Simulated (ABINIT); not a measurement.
## ZrO2 in ABINIT: the effect of potentials

ZrO2:

```xyz
3
Lattice="0.0000 2.5451 2.5451 2.5451 0.0000 2.5451 2.5451 2.5451 0.0000" Properties=species:S:1:pos:R:3 pbc="T T T"
Zr    0.0000    0.0000    0.0000
O     3.8176    3.8176    3.8176
O     1.2725    1.2725    1.2725
```

Measurements of this composition are mostly on another form, of space group No. 14.

Alike in all runs:

* Program: ABINIT 10.8.3 (patched build)
* Task: single point
* Functional: r2SCAN
* k mesh: 9 × 9 × 9
* Occupations: fermi-dirac, width 0.05 eV
* Spin: no spin polarisation

| potentials | cutoff | gap on the mesh (eV) | pressure (GPa) |
| --- | --- | --- | --- |
| unnamed-code PAW PBE default generated set, frozen core | 517 eV | 3.94 | -0.4 |
| JTH PAW PBE v2.0 | 762 eV | ? | ? |
| unnamed-code NC r2SCAN | 1524 eV | 3.93 | -0.3 |
| SG15 NC PBE v1.2 | 1361 eV | 3.99 | -0.6 |
| PseudoDojo NC SR PBE v0.4.1 standard | 1361 eV | 3.85 | -1.1 |

Q: What does the run with potentials JTH PAW PBE v2.0 give?

A: gap on the mesh 3.93 eV; pressure -1.2 GPa.

Caveats: an odd mesh through Γ misses points on the zone boundary, where band edges often lie; the PAW data sets were made with another functional, which shifts forces and pressure a little (some runs); the potentials were made for another functional, which shifts forces and pressure (some runs); the atomic spheres overlap (some runs); a meta-GGA on potentials with a model core is unreliable (some runs).

Cost: 5 timed runs behind this (r2SCAN single point; inputs of 3 atoms) took 19 s to 2.1 min of wall time each (median 35 s), on 4 MPI ranks of AMD EPYC 9R45 (Zen 5). Launch command: `mpirun --bind-to none -np 4 abinit run.abi > log 2>&1`. The hosts were shared with other jobs.
